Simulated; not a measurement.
## Does relaxation matter for the field gradients of Sc₂Si₂O₇?

Start: a structure deposited in the COD.

```cif
data_Sc2Si2O7
_symmetry_space_group_name_H-M 'C2/m'
_symmetry_Int_Tables_number 12
_cell_length_a 6.5030
_cell_length_b 8.4980
_cell_length_c 4.6820
_cell_angle_alpha 90.000
_cell_angle_beta 102.770
_cell_angle_gamma 90.000
loop_
_atom_site_label
_atom_site_type_symbol
_atom_site_symmetry_multiplicity
_atom_site_Wyckoff_symbol
_atom_site_fract_x
_atom_site_fract_y
_atom_site_fract_z
Sc Sc 4 g 0.5000 0.8094 0.0000
Si Si 4 i 0.2238 0.0000 0.4084
O5 O 8 j 0.2358 0.1576 0.2137
O9 O 2 c 0.0000 0.0000 0.5000
O10 O 4 i 0.3934 0.0000 0.7208
```

One atom of each set is listed; the run and its k-mesh use a cell of 11 atoms with edges of 5.35, 5.35, 4.68 Å.

Method: Kohn–Sham DFT, PBE, plane waves and PAW (field gradients read without the response of the frozen cores, which leaves them typically 4 to 6 % off), scalar-relativistic, 420 eV cutoff, Γ-centred 4×4×5 k-points, Fermi–Dirac smearing 0.02 eV.

The largest force at the start is 0.43 eV/Å. Relaxing the ions at fixed cell moves them by 0.016 Å at most (atom 11, O) and 0.012 Å rms. End positions:

Sc (0.5000, 0.8091, 0.0000)
Si (0.2254, 0.0000, 0.4078)
O5 (0.2366, 0.1591, 0.2137)
O9 (0.0000, 0.0000, 0.5000)
O10 (0.3960, 0.0000, 0.7221)

| site | moved (Å) | first shell before | first shell after | V_zz before (10²¹ V/m²) | η before |
| --- | --- | --- | --- | --- | --- |
| Sc | 0.003 | 6 O at 2.08–2.19 Å | 6 O at 2.08–2.18 Å | 3.92 | 0.50 |
| Si | 0.011 | 4 O at 1.61–1.63 Å | 4 O at 1.62–1.64 Å | 1.74 | 0.42 |
| O5 | 0.014 | 1 Si at 1.63 Å, 2 Sc at 2.08–2.19 Å | 1 Si at 1.64 Å, 2 Sc at 2.08–2.18 Å | 4.84 | 0.40 |
| O9 | 0.000 | 2 Si at 1.61 Å, angle 180° | 2 Si at 1.62 Å, angle 180° | 9.44 | 0.13 |
| O10 | 0.016 | 1 Si at 1.63 Å, 2 Sc at 2.10 Å | 1 Si at 1.64 Å, 2 Sc at 2.10 Å | 5.66 | 0.87 |

Q: How do the gradients change?

A: 

```json
{"site": "Sc", "V_zz after": "3.90", "η after": "0.54", "change of V_zz": "-0.02"}
{"site": "Si", "V_zz after": "1.86", "η after": "0.28", "change of V_zz": "+0.12"}
{"site": "O5", "V_zz after": "5.01", "η after": "0.35", "change of V_zz": "+0.17"}
{"site": "O9", "V_zz after": "9.75", "η after": "0.10", "change of V_zz": "+0.31"}
{"site": "O10", "V_zz after": "5.80", "η after": "0.82", "change of V_zz": "+0.14"}
```

The largest change of V_zz is on O9, from 9.44 to 9.75. In per cent, |V_zz| changes by 0 on Sc, +7 on Si, +3 to +4 on O (all sites that start above 0.5).

Before: At this cell the PBE pressure is 6 GPa, so with PBE the cell would grow if it were relaxed.
After: At this cell the principal stresses reach 5 GPa in size with PBE, which can matter for small gradients.

Cost: of two timed runs behind this (inputs of 11 atoms), the shorter took 6.9 s of wall time and the longer 17 s, on one thread of Intel Xeon 6975P-C (Granite Rapids). Launch command: `dft run input.yaml --threads 1 --pin off --max-ram 3072MiB --backend cpu --events-out ev --progress --plain --runs-dir out`. The hosts were shared, so the times are rough. The program was a development build.
